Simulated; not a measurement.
Relativistic treatment of MnNi

```
CELL_PARAMETERS angstrom
2.98000 0.00000 0.00000
0.00000 2.98000 0.00000
0.00000 0.00000 2.98000
ATOMIC_POSITIONS crystal
Mn 0.00000 0.00000 0.00000
Ni 0.50000 0.50000 0.50000
```

Atoms are numbered in the order listed.

The cell comes from COD entry 1523523, which wasn't checked; take it as a given geometry.

The magnetic state is the one reached from the start moments; no search over orders was made, so it needn't be the ground state.

One fixed cell is solved with PBE by full-potential LAPW under different relativistic treatments. Pressure is positive in compression.

The runs use a Γ-centred 12×12×12 k mesh, Fermi–Dirac smearing of 0.05 eV, basis error target 1 meV/atom, spin-polarised from start moments Mn1 4, Ni2 1.5 μB.

```
                 setting  P (GPa)  lowest level at Γ above −25 eV, from the valence-band top or, without a gap, the Fermi level (eV)
     scalar-relativistic    -7.90                                                                                              -8.42
        non-relativistic        ?                                                                                                  ?
with spin–orbit coupling    -7.90                                                                                              -8.42
```

Give the missing entry: row "non-relativistic", column "lowest level at Γ above −25 eV, from the valence-band top or, without a gap, the Fermi level (eV)".

-8.16.

Fill in "P (GPa)" for the row "non-relativistic".

-5.07.

Time and hardware: 3 timed runs behind this (inputs of 2 atoms) took 28 s to 5.1 min of wall time each, on one thread (processor not recorded). The program was a development build.
